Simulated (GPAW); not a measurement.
Runs of GPAW 26.7.0 on BaTaO3. The structure is cubic, space group Pm-3m (No. 221). Conventional cell: a = 4.131 Å, b = 4.131 Å, c = 4.131 Å, α = 90.00°, β = 90.00°, γ = 90.00°. Ta (site symmetry m-3m) is surrounded by 6 O at 2.07 Å. Around Ba (site symmetry m-3m) lie 12 O at 2.92 Å. O (site symmetry 4/mmm) has 2 Ta at 2.07 Å as nearest neighbours. The cell comes from a database or a generator and needn't be the stable form of this composition.

```tsv
task	level	U	cell	k mesh	optimizer	fmax	max steps	convergence	band path	gap on the mesh (eV)	pressure (GPa)	relaxed volume (Å³/atom)
relaxation of cell and atoms	PBEsol+D4	-	relaxed	6 × 6 × 6	BFGS	0.02 eV/Å	60	density=1e-05 forces=0.0001	-	none	0.0	(a)
band structure	PBEsol	-	as given	7 × 7 × 7	-	-	-	-	GXMGRX,MR	-	-7.0	-
band structure	PBEsol+U	Ta d U = 3 eV	as given	7 × 7 × 7	-	-	-	-	GXMGRX,MR	-	-4.6	-
relaxation of cell and atoms	PBEsol+D3	-	relaxed	6 × 6 × 6	BFGS	0.02 eV/Å	60	density=1e-05 forces=0.0001	-	none	0.0	(b)
band structure	PBEsol+U	Ta d U = 1 eV	as given	7 × 7 × 7	-	-	-	-	GXMGRX,MR	-	-6.2	-
```

Alike in all rows: potentials or basis PAW data sets generated in the run's folder for this functional, pw; no spin polarisation; cutoff (eV) 800; smearing fermi-dirac 0.05 eV.

**Question.** Estimate the missing entries.

**Answer.** (a) 13.46; (b) 13.43.

Caveats: an odd number of electrons without spin polarisation forces a metal; a magnetic or distorted state may lie lower; the real-space grid changes only in steps as the cell moves (some runs); pairwise dispersion overbinds metals, which lowers pressure and volume (some runs); U without spin polarisation on a metal has little footing (some runs).

A k mesh can miss the band edges, and the runs leave out spin-orbit coupling on Ba, Ta.

A gap of «none» marks a metal or a gap under the smearing width.

Not every run made on this cell is shown here.

Wall-clock times with 5 atoms in the input: PBEsol+D3 cell relaxation, 2.4 min; PBEsol+D4 cell relaxation, 2.5 min; PBEsol band structure, 3.2 min; PBEsol+U band structure (2 runs), 3.5 to 4.7 min each. They ran on one thread of Arm Neoverse V2 or Intel Xeon Platinum 8488C (Sapphire Rapids). This isn't a like-for-like benchmark. The hosts were shared with other jobs, which can slow a run.
